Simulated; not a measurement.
Te₂Rh: what changed settings do

The reference input for the program (plane-wave DFT with PAW):

```yaml
crystal:
  lattice:
    - [3.9200001806, 0.0, 0.0]
    - [-1.9600000903, 3.3948197393, 0.0]
    - [0.0, 0.0, 5.41]
  atoms:
    - { symbol: Te, position: [0.3333333333, 0.6666666667, 0.25] }
    - { symbol: Te, position: [0.6666666667, 0.3333333333, 0.75] }
    - { symbol: Rh, position: [0.0, 0.0, 0.0] }
basis:
  ecutwfc: 420
kpoints:
  mp_grid: { grid: [6, 6, 4] }
hamiltonian:
  xc: pbe
scf:
  occupations: { method: gaussian, width: 0.1 }
output:
  forces: true
  stress: true
  eigenvalues: true
```

Command:

```bash
dft run input.yaml --threads 1 --pin off --max-ram 1331MiB --backend cpu --events-out ev --progress --plain --runs-dir out
```

The run converges in 6 SCF iterations on 24 irreducible k-points: pressure 3.64 GPa, largest force 0.293 eV/Å, no gap.

The inputs are trials, many of them unsound on purpose. Their numbers show the effect of the settings and aren't properties of the material. Each trial's input is given as a difference from the reference's; energies are extrapolated to zero smearing where there is one, and pressure is positive in compression.

Trial 1:

```diff
 basis:
-  ecutwfc: 420
+  ecutwfc: "0.4 keV"
 kpoints:
-  mp_grid: { grid: [6, 6, 4] }
+  mp_grid: { grid: [4, 4, 2], shift: [0.5, 0.5, 0.5] }
+  band_path: { path: [[0, 0, 0], [0.5, 0, 0], [0.5, 0.5, 0.5]], npoints: 8 }
 hamiltonian:
-  xc: pbe
+  xc: lda
+  dispersion: d3bj
 scf:
-  occupations: { method: gaussian, width: 0.1 }
+  occupations: { method: fermi_dirac, width: "0.01 Ry" }
+  eigensolver: { mixed_precision: false }
+  convergence: { dr2_threshold: "1e-10 eV" }
+  max_iter: 59
```

The program refuses the input:

```text
Error: YAML parse error: error: line 11 column 12: unknown unit factor `keV`
```

Trial 2:

```diff
-basis:
-  ecutwfc: 420
+basis: {}
 hamiltonian:
-  xc: pbe
+  xc: lda
+  dispersion: d4
```

The run converges in 6 SCF iterations on 24 irreducible k-points: pressure -6.65 GPa, largest force 0.095 eV/Å, no gap. It warns that the dispersion damping is borrowed from another functional.

Trial 3:

```diff
-basis:
-  ecutwfc: 420
+basis: {}
 scf:
-  occupations: { method: gaussian, width: 0.1 }
+  occupations: { method: methfessel_paxton }
+  max_iter: 60
```

The run converges in 6 SCF iterations on 24 irreducible k-points: energy 0.07 meV per atom above the reference, pressure 3.62 GPa, largest force 0.287 eV/Å, no gap.